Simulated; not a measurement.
The system is EuGe3Pt.

```
CELL_PARAMETERS angstrom
-2.23165 2.23165 5.03125
2.23165 -2.23165 5.03125
2.23165 2.23165 -5.03125
ATOMIC_POSITIONS crystal
Pt 0.64751 0.64751 0.00000
Eu 0.00000 0.00000 0.00000
Ge 0.25688 0.75688 0.50000
Ge 0.75688 0.25688 0.50000
Ge 0.40450 0.40450 0.00000
```

```yaml
Program: an electronic-structure code
Task: single point
Functional: PBE
Potentials_or_basis: built-in PAW
Cutoff: "420 eV (not typed: the program's choice for these potentials)"
k_mesh: 8 × 8 × 8
Occupations: fermi-dirac, width 0.05 eV
Spin: collinear spin, ferromagnetic start
Starting_moments: "[0.0, 7.0, 0.0, 0.0, 0.0] μB"
```

On this cell: pressure 2.5 GPa; largest force 0.164 eV/Å; net moment 6.78 μB per cell; site moments Pt -0.02; Eu +6.74; Ge -0.02, -0.01 μB; band gap on the k mesh none (metal or under the smearing width).

The same run follows on a disturbed copy (atoms moved at random, drawn with an rms of 0.05 Å):

```
Pt Eu Ge
1.0
    -2.23165    2.23165    5.03125
     2.23165   -2.23165    5.03125
     2.23165    2.23165   -5.03125
Pt Eu Ge
1 1 3
Cartesian
  -0.0347 -0.0441 6.4875
  -0.0421 0.0257 -0.0123
  2.2329 -0.0382 2.5633
  -0.0222 2.1987 2.6118
  -0.0373 0.0281 4.0854
```

Q: What does the disturbed cell give?

A: The energy (extrapolated to zero smearing) moves by +4.0 meV/atom; pressure 2.6 GPa; largest force 0.464 eV/Å; net moment 6.78 μB per cell; site moments Pt -0.02; Eu +6.73; Ge -0.01, -0.02 μB; band gap on the k mesh none (metal or under the smearing width).

Forces on the atoms (eV/Å):
```
Pt   0.078  0.132  0.346
Eu   0.030 -0.074 -0.086
Ge  -0.112  0.018  0.205
Ge  -0.078  0.157 -0.073
Ge   0.083 -0.232 -0.393
```

Stress tensor (GPa, compression positive):
```
 1.77  0.00 -0.09
 0.00  2.85 -0.40
-0.09 -0.40  3.08
```

Caveats: without U or exact exchange the f levels are misplaced, which can close gaps and shift moments and volumes.

Time and hardware: of two timed runs behind this (PBE single point; inputs of 5 atoms), the shorter took 47 s of wall time and the longer 3.7 min, on 2 threads of Intel Xeon at 2.7 GHz. Launch command: `dft run input.yaml --threads 2 --pin off --max-ram 5120MiB --backend cpu --events-out ev --progress --plain --runs-dir out`. The hosts were shared, so the times are rough. The program was a development build.
